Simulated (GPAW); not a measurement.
The system is NiO2.

```xyz
3
Lattice="2.7988 0.0000 0.0000 -1.3994 2.4238 0.0000 0.0000 0.0000 4.6183" Properties=species:S:1:pos:R:3 pbc="T T T"
Ni    0.0000    0.0000    2.3091
O     0.0000    1.6159    1.3576
O     1.3994    0.8079    3.2607
```

The cell comes from a database or a generator and needn't be the stable form of this composition.

Base run:

```yaml
Program: GPAW 26.7.0
Functional: PBEsol
Potentials_or_basis: PAW data sets generated in the run's folder for this functional
Cutoff: 800 eV
Basis: pw
k_mesh: 11 × 11 × 6
Occupations: gaussian, width 0.05 eV
Spin: collinear spin, ferromagnetic start
Starting_moments: "[1.0, 0.0, 0.0] μB"
```

Its results: band gap on the k mesh 0.92 eV, indirect (least direct gap 1.18 eV); pressure -0.9 GPa; net moment 0.00 μB per cell; largest force 0.197 eV/Å.

**Question.** The run is repeated on the same cell with these changes: functional from PBEsol to RPBE; potentials or basis from PAW data sets generated in the run's folder for this functional to the program's PAW data sets (release 1.2.1) made for this functional. What comes out?

**Answer.** Band gap on the k mesh 1.03 eV, indirect (least direct gap 1.29 eV); pressure 13.1 GPa; net moment 0.00 μB per cell; largest force 0.594 eV/Å.

Caveats: the stock nickel data set gives pressures a few GPa off other programs; the run has no moments, though such compounds are often magnetic; a magnetic state may lie lower; an odd mesh through Γ misses points on the zone boundary, where band edges often lie.

Wall-clock times with 3 atoms in the input: PBEsol single point, 3.4 min; RPBE single point, 3.5 min. They ran on one thread of Arm Neoverse N1. This isn't a like-for-like benchmark. The hosts were shared, so the times are rough.
